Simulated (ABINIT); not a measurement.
## SnS2 (Berndtite-2T): band structure with BLYP

The system is SnS2 (Berndtite-2T).

```
CELL_PARAMETERS angstrom
3.63900 0.00000 0.00000
-1.81950 3.15147 0.00000
0.00000 0.00000 5.86800
ATOMIC_POSITIONS crystal
Sn 0.00000 0.00000 0.00000
S 0.66667 0.33333 0.75000
S 0.33333 0.66667 0.25000
```

* Program: ABINIT 10.8.3 (patched build)
* Task: band structure
* Functional: BLYP
* Potentials or basis: JTH PAW PBE v2.0
* Cutoff: 544 eV
* k mesh: 8 × 8 × 5
* Occupations: fermi-dirac, width 0.05 eV
* Spin: no spin polarisation
* Fine-grid cutoff: 1088.46 eV
* Exchange and correlation inside the PAW spheres: full angular mesh (pawxcdev 0, this build's default; the released program takes 1)

- Largest force: 0.520 eV/Å
- Band gap on the k mesh: 1.44 eV, indirect (least direct gap 1.88 eV)
- Valence electrons inside the program's atomic spheres: Sn 11.95; S 3.59

Forces on the atoms (eV/Å):
```
Sn   0.000  0.000  0.000
S    0.000  0.000 -0.520
S    0.000  0.000  0.520
```

Levels at the corners of the path, in eV from the valence-band top:
```tsv
point	band 11	band 12	band 13	band 14	band 15	band 16
Γ	-0.36	-0.36	-0.02	1.86	3.76	5.44
M	-2.55	-1.03	-0.29	1.71	4.55	6.12
K	-3.20	-1.41	-1.41	1.97	7.01	7.01
Γ	-0.36	-0.36	-0.02	1.86	3.76	5.44
A	-0.76	-0.22	-0.22	3.03	3.84	5.18
L	-1.79	-0.74	-0.65	1.46	4.78	5.58
H	-3.58	-0.35	-0.35	2.98	5.42	5.42
A	-0.76	-0.22	-0.22	3.03	3.84	5.18
```

It took 100 s on 1 thread of Arm Neoverse V1 (shared host), peak memory 0.14 GiB.

Caveat: the PAW data sets were made with another functional, which shifts forces and pressure a little; spin-orbit coupling is left out, which moves the levels of the heavy elements; an odd mesh through Γ misses points on the zone boundary, where band edges often lie.
